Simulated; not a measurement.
## MnBr2: the effect of starting spin order

The system is MnBr2.

```
Br Mn
1.0
     3.82000    0.00000    0.00000
    -1.91000    3.30822    0.00000
     0.00000    0.00000    6.19000
Br Mn
2 1
Direct
  0.66667 0.33333 0.75000
  0.33333 0.66667 0.25000
  0.00000 0.00000 0.00000
```

Alike in all runs:

| Item | Value |
| --- | --- |
| Program | unnamed code |
| Task | single point |
| Functional | PBE |
| Potentials or basis | built-in PAW |
| Cutoff | 420 eV (not typed: the program's choice for these potentials) |
| k mesh | 8 × 8 × 5 |
| Occupations | fermi-dirac, width 0.05 eV |

```tsv
starting spin order	spin	starting moments	energy over the lowest run (meV/atom)	gap on the mesh (eV)	pressure (GPa)	largest force (eV/Å)	final net moment (μB)	final largest site moment (μB)
spin off	no spin polarisation	-	?	?	?	?	?	?
fm	collinear spin, ferromagnetic start	[0.0, 0.0, 4.0] μB	0.0	1.43	1.2	0.22	5.00	4.42
random	collinear spin, random start	[0.0, 0.0, 4.48] μB	0.0	1.43	1.2	0.22	5.00	4.42
```

**Question.** What does the run with starting spin order spin off give?

**Answer.** Energy over the lowest run 877.0 meV/atom; gap on the mesh none; pressure -8.4 GPa; largest force 1.55 eV/Å; final net moment 0.00 μB; final largest site moment 0.00 μB.

Caveats: the cell's inner coordinates are idealised or old, which leaves forces on the atoms; this functional lacks dispersion, which binds the layers, so the pressure and a relaxed spacing across them are unreliable; odd divisions of the mesh miss points on the zone boundary, where band edges often lie, so the gap on the mesh can be too wide (some runs); an odd number of electrons without spin polarisation forces a metal (some runs); a magnetic or distorted state may lie lower (some runs); semilocal functionals often make such compounds metallic where correlation or magnetic order opens a gap, which also shifts bond lengths (some runs).

A k mesh can miss the band edges.

A gap of «none» marks a metal or a gap under the smearing width.

Cost: 3 timed runs behind this (PBE single point; inputs of 3 atoms) took 1.5 to 5.9 s of wall time each, on 2 threads of Arm Neoverse V2. Launch command: `dft run input.yaml --threads 2 --pin off --max-ram 5632MiB --backend cpu --events-out ev --progress --plain --runs-dir out`. The hosts were shared with other jobs. The program was a development build.
